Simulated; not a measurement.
# GeF4 (I-43m): reference runs

How does GeF4 come out in PBE? The cell is run as given and disturbed.

Program: an electronic-structure code. These are calculated values, not measurements. Logs are shortened: lines on timing, memory, paths and dates and some standing lists are left out, and cuts for length are marked.

## 1. The structure

The structure is cubic, space group I-43m (No. 217). The conventional cell has a = 5.485 Å, b = 5.485 Å, c = 5.485 Å, α = 90.00°, β = 90.00°, γ = 90.00°. Ge (site symmetry -43m) has 4 F at 1.66 Å as nearest neighbours. F (site symmetry 3m) has 1 Ge at 1.66 Å as nearest neighbours.

## 2. Single point, PBE

The input, input.yaml:

```yaml
crystal:
  lattice:
    - [-2.7425, 2.7425, 2.7425]
    - [2.7425, -2.7425, 2.7425]
    - [2.7425, 2.7425, -2.7425]
  atoms:
    - { symbol: Ge, position: [0.0, 0.0, 0.0] }
    - { symbol: F, position: [0.0, 0.6504, 0.0] }
    - { symbol: F, position: [0.0, 0.0, 0.6504] }
    - { symbol: F, position: [0.6504, 0.0, 0.0] }
    - { symbol: F, position: [0.3496, 0.3496, 0.3496] }
hamiltonian:
  xc: pbe
  pseudopotentials: { kind: paw }
kpoints:
  mp_grid: { grid: [7, 7, 7] }
scf:
  occupations: { method: fermi_dirac, width: 0.05 }
output:
  forces: true
  stress: true
  eigenvalues: true
```

Potentials or basis: built-in PAW.

Command:

```bash
$ dft run input.yaml --threads 2 --pin off --max-ram 5632MiB --backend cpu --events-out ev --progress --plain --runs-dir out
```

Output:

```text
Warning: RAYON_NUM_THREADS=2 ignored (pool sized by the plan → 2); use --threads N
Engine: dft, x86_64-unknown-linux-gnu
Pseudopotentials: kind: paw
Pseudopotential: Ge, paw, valence charge 14, recommended cutoff 420 eV (normal), Ge.paw
Pseudopotential: F, paw, valence charge 7, recommended cutoff 420 eV (normal), F.paw
Functional definition: PBE
  parameter kappa = 0.804
  parameter beta = 0.06672455060314922
  exchange = pbe_x(kappa = kappa, mu = beta*pi^2/3)
  correlation = pbe_c(beta = beta)
Crystal: 5 atoms, lattice volume = 82.509 Å³
Basis set: ecut = 420 eV, 1601 PW (Γ), exchange–correlation on 64×64×64 points (8 copies of the dense FFT grid, shifted against one another)
Bands: 26, of which v1, the nominal top of the filled ones, is band 21 counted from 1 (20 counted from 0)
Symmetry: 24 space group operations
Space group: I-43m (ITA 217), of the structure as read, at distance tolerance 4.4e-5 Å
k-points: 20 of 343 (time reversal used)
Non-local potential: Ge, projectors of the file, l = 0: 2, l = 1: 2, l = 2: 3, l = 3: 1
Non-local potential: F, projectors of the file, l = 0: 2, l = 1: 2, l = 2: 1
PAW form: soft (Blöchl's): semilocal exchange-correlation on the pseudo side does not see the compensation charge
PAW one-centre angular grid: Ge, 590 points (default); XC on 64 Gauss nodes
PAW one-centre angular grid: F, 110 points (default); XC on 64 Gauss nodes
Initial density: superposition of atomic densities (neutral atoms: chi_scale 0, normalization atom), corrected by the library's trained network
Initial wavefunctions: pseudopotential atomic-orbital guess
Functional: x = pbe(κ = 0.804, μ = 0.2195149727645171), c = pbe(β = 0.06672455060314922)
SCF iter   1: F=—  HF=-7528.841542 eV  |F-HF|=—  |Δ(HF+E_count)|=         —  Δρ=1.05e-3  dr2=2.12e-4  ethr=1.77e-3  ⟨swp⟩=6.2  Hψ=2389  notcnv=0
preconditioner: auto → Resta (q_TF=auto, 2.438 Å⁻¹)  ε∞=2.5  [insulator: Δε(μ)=6.229 eV  Ē_g=21.446 eV  σ=0.050 eV  W_gap=1.00  n_scr=18 (ndim 8)  ℏωp=26.5 eV  f_vac=0.317  D(μ)=0.00/eV (n_scr^D=0)  ε∞_Penn≈2.5]
SCF iter   2: F=—  HF=-7528.843580 eV  |F-HF|=—  |Δ(HF+E_count)|=   2.04e-3  Δρ=5.69e-4  dr2=8.32e-5  ethr=5.05e-7  ⟨swp⟩=3.0  Hψ=1140  notcnv=0  defer=1
SCF iter   3: F=—  HF=-7528.843792 eV  |F-HF|=—  |Δ(HF+E_count)|=   2.13e-4  Δρ=2.22e-4  dr2=1.72e-5  ethr=1.98e-7  ⟨swp⟩=2.5  Hψ=790  notcnv=0
automatic band count: iteration 3 solves 25 bands in place of 26: the levels show a gap, and the empty bands left out lie too high to hold charge; the band table lists the bands solved (type scf.n_extra_bands for more)
SCF iter   4: F=—  HF=-7528.843828 eV  |F-HF|=—  |Δ(HF+E_count)|=   3.62e-5  Δρ=8.66e-5  dr2=2.90e-6  ethr=4.10e-8  ⟨swp⟩=2.0  Hψ=820  notcnv=0
SCF iter   5: F=—  HF=-7528.843829 eV  |F-HF|=—  |Δ(HF+E_count)|=   4.07e-7  Δρ=1.90e-5  dr2=2.96e-7  ethr=6.90e-9  ⟨swp⟩=2.0  Hψ=865  notcnv=0
SCF iter   6: F=-7528.843829 eV  HF=-7528.843829 eV  |F-HF|=2.58e-8  |Δ(HF+E_count)|=   2.18e-7  Δρ=5.81e-6  dr2=2.13e-8  ethr=2.38e-10  ⟨swp⟩=5.8  Hψ=2100  notcnv=0
SCF 1 converged in 6 iterations: F = -7528.843829 eV  dr2 = 2.13e-8
SCF converged after 6 iterations
Free energy (F): -7528.843829 eV
Harris-Foulkes:  -7528.843829 eV  (|F-HF|=2.58e-8)
Internal energy: -7528.843829 eV  (E = F + TS)
E sigma→0 (E₀):  -7528.843829 eV
Fermi energy:    0.898618 eV
--- Per-component energies (eV) ---
  E_band       = -512.521006
  E_kinetic    = 936.999101
  E_local      = -6208.827273  (includes V_loc(G=0)·N_el)
  E_nonlocal   = 721.517959
  E_hartree    = 2548.671156
  E_xc         = -391.676167
  E_vxc        = -469.922809  (∫ρ·V_xc dr)
  E_paw        = -2829.925739  (= ΣΔE_a)
  E_vpaw       = -589.632576  (= ΣTr[D̂ρ^β])
  E_aug_tail   = 0.008588  (compensation charges beyond the density's cutoff)
  E_ewald      = -2305.611454
  E_smearing   = -0.000000  (= −TS)
  E_closure    = 0.000000  (closes the sum)
  Σ components = -7528.843829   (vs F -7528.843829, Δ=0.00e0)
--- Forces (eV/Å), atoms counted from 1 ---
  atom   1  Ge     0.00000000     0.00000000    -0.00000000
  atom   2  F     -1.08790705     1.08790705    -1.08790705
  atom   3  F     -1.08790705    -1.08790705     1.08790705
  atom   4  F      1.08790705    -1.08790705    -1.08790705
  atom   5  F      1.08790705     1.08790705     1.08790705
  max |Σ_I F_I| component: 4.44e-16 eV/Å
--- Stress (GPa, compression-positive) ---
        9.093945      -0.000000       0.000000
        0.000000       9.093945      -0.000000
        0.000000       0.000000       9.093945
  P = ⅓ Tr σ = 9.0939 GPa (90.939 kbar)
--- Band table (eV; the first three rows and the last of 20) ---
  k-point 0: bands = ["-24.8116", "-24.8116", "-24.8116", "-23.7589", "-23.7589", "-23.5240", "-21.3743", "-21.3743", "-21.3743", "-7.5140", "-5.4972", "-5.4972", "-5.4972", "-2.9761", "-2.9761", "-2.9761", "-2.8249", "-2.8249", "-2.6794", "-2.6794", "-2.6794", "3.9146", "9.9156", "11.2132", "11.2132"]
  k-point 1: bands = ["-24.8121", "-24.8118", "-24.8117", "-23.7589", "-23.7589", "-23.4975", "-21.3986", "-21.3867", "-21.3745", "-7.5926", "-5.5068", "-5.4372", "-5.3201", "-3.1005", "-3.0309", "-2.9298", "-2.8465", "-2.8257", "-2.7284", "-2.6685", "-2.6434", "4.1769", "9.8041", "10.9757", "11.0759"]
  k-point 2: bands = ["-24.8130", "-24.8123", "-24.8121", "-23.7591", "-23.7591", "-23.4357", "-21.4560", "-21.4143", "-21.3750", "-7.7343", "-5.5273", "-5.2816", "-4.9380", "-3.2488", "-3.1911", "-3.1154", "-2.8759", "-2.8024", "-2.7876", "-2.5928", "-2.5377", "4.8230", "9.2974", "10.4329", "10.9590"]
  k-point 19: bands = ["-24.8127", "-24.8125", "-24.8125", "-23.7597", "-23.7597", "-23.2530", "-21.4996", "-21.4996", "-21.4990", "-8.0936", "-4.6625", "-4.6625", "-4.6261", "-3.7643", "-3.7587", "-3.3144", "-3.3117", "-3.3117", "-2.3386", "-2.3386", "-2.3228", "6.5919", "9.0398", "9.0566", "9.0566"]
```

It took 1.8 s on 2 threads of Intel Xeon Platinum 8259CL at 2.50GHz (Skylake/Cascade Lake), shared host; peak memory 0.36 GiB.

Results:

```
Free energy            : -7528.8438 eV
Pressure               : 9.1 GPa
Largest force          : 1.884 eV/Å
Band gap on the k mesh : 6.24 eV, indirect (least direct gap 6.59 eV)
```

Forces on the atoms (eV/Å):
```
Ge   0.000  0.000  0.000
F   -1.088  1.088 -1.088
F   -1.088 -1.088  1.088
F    1.088 -1.088 -1.088
F    1.088  1.088  1.088
```

Levels at points of the mesh, in eV from the valence-band top:
```
           k point  band 17  band 18  band 19  band 20  band 21  band 22  band 23  band 24  band 25
(0.00, 0.00, 0.00)    -0.50    -0.50    -0.36    -0.36    -0.36     6.24    12.24    13.54    13.54
```

Caveat: odd divisions of the mesh miss points on the zone boundary, where band edges often lie, so the gap on the mesh can be too wide; the pressure holds a Pulay correction of +0.6 GPa for the finite cutoff; forces of over 1 eV/Å show positions far from the minimum, so gaps and moduli don't describe the material at rest. A hybrid or GW would open this gap; PBE tends to underestimate it.

## 3. Single point, PBE (atoms moved at random, drawn with an rms of 0.05 Å)

The input, input.yaml:

```yaml
crystal:
  lattice:
    - [-2.7425, 2.7425, 2.7425]
    - [2.7425, -2.7425, 2.7425]
    - [2.7425, 2.7425, -2.7425]
  atoms:
    - { symbol: Ge, position: [-0.001885, -0.000836, 0.001312] }
    - { symbol: F, position: [0.001795, 0.654903, 0.002285] }
    - { symbol: F, position: [0.01949, 0.005202, 0.65872] }
    - { symbol: F, position: [0.643225, -0.006363, 0.00175] }
    - { symbol: F, position: [0.331368, 0.351421, 0.342156] }
hamiltonian:
  xc: pbe
  pseudopotentials: { kind: paw }
kpoints:
  mp_grid: { grid: [7, 7, 7] }
scf:
  occupations: { method: fermi_dirac, width: 0.05 }
output:
  forces: true
  stress: true
  eigenvalues: true
  write_density: true
  write_potential: true
  elf: true
  volumetric_format: npy
```

Potentials or basis: built-in PAW.

Command:

```bash
$ dft run input.yaml --threads 2 --pin off --max-ram 5632MiB --backend cpu --events-out ev --progress --plain --runs-dir out
```

Output:

```text
Warning: RAYON_NUM_THREADS=2 ignored (pool sized by the plan → 2); use --threads N
[... 9 set-up lines as earlier in the session ...]
Crystal: 5 atoms, lattice volume = 82.509 Å³
Basis set: ecut = 420 eV, 1601 PW (Γ), exchange–correlation on 64×64×64 points (8 copies of the dense FFT grid, shifted against one another)
Bands: 26, of which v1, the nominal top of the filled ones, is band 21 counted from 1 (20 counted from 0)
Symmetry: 1 space group operations
Space group: P1 (ITA 1), of the structure as read, at distance tolerance 4.4e-5 Å
k-points: 172 of 343 (time reversal used)
[... 8 set-up lines as earlier in the session ...]
SCF iter   1: F=—  HF=-7528.747809 eV  |F-HF|=—  |Δ(HF+E_count)|=         —  Δρ=1.11e-3  dr2=2.73e-4  ethr=1.77e-3  ⟨swp⟩=6.1  Hψ=20514  notcnv=0
preconditioner: auto → Resta (q_TF=auto, 2.438 Å⁻¹)  ε∞=2.5  [insulator: Δε(μ)=6.247 eV  Ē_g=21.501 eV  σ=0.050 eV  W_gap=1.00  n_scr=18 (ndim 8)  ℏωp=26.5 eV  f_vac=0.320  D(μ)=0.00/eV (n_scr^D=0)  ε∞_Penn≈2.5]
SCF iter   2: F=—  HF=-7528.749907 eV  |F-HF|=—  |Δ(HF+E_count)|=   2.10e-3  Δρ=5.94e-4  dr2=9.24e-5  ethr=6.49e-7  ⟨swp⟩=3.0  Hψ=9672  notcnv=0  defer=13
SCF iter   3: F=—  HF=-7528.750078 eV  |F-HF|=—  |Δ(HF+E_count)|=   1.71e-4  Δρ=2.45e-4  dr2=2.13e-5  ethr=2.20e-7  ⟨swp⟩=2.2  Hψ=6129  notcnv=0  defer=13
SCF iter   4: F=—  HF=-7528.750121 eV  |F-HF|=—  |Δ(HF+E_count)|=   4.27e-5  Δρ=9.24e-5  dr2=3.52e-6  ethr=5.06e-8  ⟨swp⟩=2.0  Hψ=7061  notcnv=0  defer=13
SCF iter   5: F=—  HF=-7528.750121 eV  |F-HF|=—  |Δ(HF+E_count)|=   1.54e-7  Δρ=2.01e-5  dr2=3.41e-7  ethr=8.37e-9  ⟨swp⟩=2.0  Hψ=7860  notcnv=0  defer=13
SCF iter   6: F=-7528.750121 eV  HF=-7528.750121 eV  |F-HF|=2.39e-8  |Δ(HF+E_count)|=   2.28e-7  Δρ=6.76e-6  dr2=2.89e-8  ethr=2.38e-10  ⟨swp⟩=11.8  Hψ=31553  notcnv=0
SCF 1 converged in 6 iterations: F = -7528.750121 eV  dr2 = 2.89e-8
SCF converged after 6 iterations
Free energy (F): -7528.750121 eV
Harris-Foulkes:  -7528.750121 eV  (|F-HF|=2.39e-8)
Internal energy: -7528.750121 eV  (E = F + TS)
E sigma→0 (E₀):  -7528.750121 eV
Fermi energy:    0.935520 eV
--- Per-component energies (eV) ---
  E_band       = -512.761229
  E_kinetic    = 937.583925
  E_local      = -6230.478052  (includes V_loc(G=0)·N_el)
  E_nonlocal   = 721.813593
  E_hartree    = 2559.097277
  E_xc         = -391.810984
  E_vxc        = -470.101315  (∫ρ·V_xc dr)
  E_paw        = -2830.069384  (= ΣΔE_a)
  E_vpaw       = -589.775055  (= ΣTr[D̂ρ^β])
  E_aug_tail   = 0.008663  (compensation charges beyond the density's cutoff)
  E_ewald      = -2294.895160
  E_smearing   = -0.000000  (= −TS)
  E_closure    = 0.000000  (closes the sum)
  Σ components = -7528.750121   (vs F -7528.750121, Δ=0.00e0)
--- Forces (eV/Å), atoms counted from 1 ---
  atom   1  Ge    -0.31078821    -1.58849318    -0.44764824
  atom   2  F     -1.49131266     1.47832490    -1.51026908
  atom   3  F     -0.84798281    -0.97132590     0.76983539
  atom   4  F      0.64725289    -0.82153596    -0.72544382
  atom   5  F      2.00283356     1.90305484     1.91354283
  max |Σ_I F_I| component: 2.47e-5 eV/Å
--- Stress (GPa, compression-positive) ---
       10.348074       0.940559       3.454918
        0.940559      10.365386       0.449470
        3.454919       0.449470      10.101817
  P = ⅓ Tr σ = 10.2718 GPa (102.718 kbar)
--- Band table (eV; the first three rows and the last of 172) ---
  k-point 0: bands = ["-24.9795", "-24.8584", "-24.6660", "-23.7708", "-23.7201", "-23.5200", "-21.4080", "-21.3749", "-21.2807", "-7.5349", "-5.5471", "-5.5288", "-5.4552", "-3.0591", "-3.0301", "-2.9608", "-2.8620", "-2.8154", "-2.7169", "-2.6705", "-2.5783", "3.9735", "9.9442", "10.9270", "11.4214", "11.4857"]
  k-point 1: bands = ["-24.9794", "-24.8591", "-24.6658", "-23.7683", "-23.7202", "-23.4978", "-21.4171", "-21.3865", "-21.2953", "-7.6100", "-5.5368", "-5.4733", "-5.3002", "-3.1451", "-3.0761", "-2.9572", "-2.8747", "-2.8138", "-2.7141", "-2.6705", "-2.5962", "4.2354", "9.8139", "10.8391", "11.2247", "11.3316"]
  k-point 2: bands = ["-24.9792", "-24.8606", "-24.6654", "-23.7640", "-23.7204", "-23.4447", "-21.4413", "-21.4195", "-21.3198", "-7.7464", "-5.5515", "-5.3222", "-4.9333", "-3.2913", "-3.2297", "-3.1028", "-2.8833", "-2.8406", "-2.7528", "-2.5871", "-2.5304", "4.8837", "9.2696", "10.5280", "11.0004", "11.1747"]
  k-point 171: bands = ["-24.9807", "-24.8605", "-24.6689", "-23.7612", "-23.7204", "-23.4133", "-21.4769", "-21.4320", "-21.3125", "-7.7745", "-5.4584", "-5.3867", "-4.7793", "-3.3795", "-3.2313", "-3.1431", "-2.9751", "-2.8603", "-2.7624", "-2.5273", "-2.4899", "5.2063", "9.0804", "10.2906", "10.5934", "11.4250"]
```

v_z.tsv:

```text
# z_ang	v_es[eV]	v_tot[eV]
# format = dft-planar-average/11
# xc	pbe
# density_cutoff_ev	1680
# datasets	Ge=:simpson_from_first_knot:soft	F=:simpson_from_first_knot:soft
# lattice	-2.742500000	2.742500000	2.742500000
# lattice	2.742500000	-2.742500000	2.742500000
# lattice	2.742500000	2.742500000	-2.742500000
# sites	5
# site	32	0.006475043	0.000721278	-0.011060502
# site	9	1.797415303	-1.784882078	1.794727653
# site	9	1.767354760	1.845724440	-1.738821790
# site	9	-1.776695715	1.786294465	1.741794660
# site	9	0.993358183	0.883367478	0.934186003
0.000000	-4.803552e0	-1.527383e1
0.148442	-4.507968e0	-1.489609e1
0.296884	-3.535445e0	-1.367198e1
0.445327	-1.981577e0	-1.167819e1
0.593769	-6.342576e-2	-9.165112e0
0.742211	1.955162e0	-6.505280e0
[... 24 lines left out ...]
4.453265	-3.374487e0	-1.349692e1
4.601707	-4.426718e0	-1.481522e1
```

It took 17 s on 2 threads of Intel Xeon Platinum 8259CL at 2.50GHz (Skylake/Cascade Lake), shared host; peak memory 0.57 GiB.

What came out:

```yaml
Free_energy: -7528.7501 eV
Pressure: 10.3 GPa
Largest_force: 3.361 eV/Å
Band_gap_on_the_k_mesh: 6.26 eV, indirect (least direct gap 6.55 eV)
```

Forces on the atoms (eV/Å):
```
Ge  -0.311 -1.588 -0.448
F   -1.491  1.478 -1.510
F   -0.848 -0.971  0.770
F    0.647 -0.822 -0.725
F    2.003  1.903  1.914
```

Stress tensor (GPa, compression positive):
```
10.35  0.94  3.45
 0.94 10.37  0.45
 3.45  0.45 10.10
```

Caveat: odd divisions of the mesh miss points on the zone boundary, where band edges often lie, so the gap on the mesh can be too wide; the pressure holds a Pulay correction of +0.6 GPa for the finite cutoff.
